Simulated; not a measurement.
## TaRu: stationary points along a deformation path

Level of theory: DFT PBEsol, scalar-relativistic, plane waves, PAW. Cutoff 420 eV, Γ-centred 22×22×22 k-points, Gaussian smearing of 0.15 eV. Spin–orbit coupling is left out, which can shift energies with elements as heavy as these. No spin polarisation. Energies are free energies at this smearing, counted from the undisturbed cell; pressure is positive in compression.

Reference structure (relaxed at this level; with this scan's settings it stands at 0.1 GPa; it needn't be the usual structure):

```
Ta Ru
1.0
     3.13981    0.00000    0.00000
     0.00000    3.13981    0.00000
     0.00000    0.00000    3.13981
Ta Ru
1 1
Direct
  0.50000 0.50000 0.50000
  0.00000 0.00000 0.00000
```

At fixed volume and fractional coordinates, lengths along (0.000, 0.000, 1.000) are scaled against those across it; ρ is that ratio over its starting value. V = 15.477 Å³/atom. Δσ is the stress along the axis less the mean stress across it (compression positive).

| ρ | ΔE (meV/atom) | Δσ (GPa) | space group |
| --- | --- | --- | --- |
| 0.650 | 944.4 | 78.31 | P4/mmm |
| 0.707 | 597.1 | 55.53 | P4/mmm |
| 0.780 | 269.1 | 46.72 | P4/mmm |
| 0.850 | 70.1 | 24.31 | P4/mmm |
| 0.920 | -3.1 | 4.96 | P4/mmm |
| 0.960 | -6.1 | -2.11 | P4/mmm |
| 1.000 | 0.0 | 0.00 | Pm-3m |
| 1.050 | -14.2 | 6.94 | P4/mmm |
| 1.100 | -30.5 | 2.63 | P4/mmm |
| 1.200 | -5.6 | -11.54 | P4/mmm |
| 1.300 | 73.3 | -16.25 | P4/mmm |
| 1.414 | 157.0 | -16.19 | P4/mmm |
| 1.500 | 227.8 | -21.54 | P4/mmm |

Q: How does the stress give the slope of the energy, and where is the energy stationary?

A: Along the path d ln(length) is 2/3 d ln ρ on the axis and −1/3 d ln ρ across it, so dE/d ln ρ = −(2/3) V Δσ: the energy falls with ρ where Δσ is positive. Δσ vanishes or changes sign between ρ = 0.920 and 0.960, a minimum (near 0.95 by linear interpolation); at ρ = 1.000 (Pm-3m), a maximum at 0.0 meV/atom; between ρ = 1.100 and 1.200, a minimum (near 1.12 by linear interpolation). Pairs of stationary points between two samples would go unseen, and could change a minimum read from distant neighbours into a maximum. At ρ = 1.000 the cell is cubic, where symmetry alone makes the stress isotropic and the slope zero.

Q: Which shear constant sets the curvature at ρ = 1?

A: For a cubic crystal E/V = (2/3) C (ln ρ)² with C = C′ = (C11 − C12)/2, so Δσ = −2C ln ρ. The parabola of Δσ against ln ρ through ρ = 0.960, 1 and 1.050 gives C ≈ -46 GPa with the ions clamped, rough because the steps are large. It is negative, so the cubic cell is unstable to this shear.

Q: Integrate that slope from ρ = 1 to 1.200 by the trapezoid rule.

A: With V/N in Å³ and 1 eV/Å³ = 160.2 GPa the slopes at ρ = 1.000, 1.050, 1.100, 1.200 are 0, -447, -169, 743 meV/atom per unit of ln ρ. The steps add (-10.9) + (-14.3) + 25.0 = -0.3 meV/atom, against -5.6 from the energies; the trapezoid rule misses the curvature of the slope within each step.

Q: Is the start the lowest point of the path?

A: No: ρ = 1.100 lies 30.5 meV/atom lower, with no sampled rise above the start on the way. Volume and inner coordinates are held, so a relaxed structure there would lie lower still.

In a metal these slopes depend on the k mesh and the smearing.

Cost: 13 runs of about 4 core-minutes in all, on Intel Xeon Platinum 8488C (Sapphire Rapids) (shared hosts).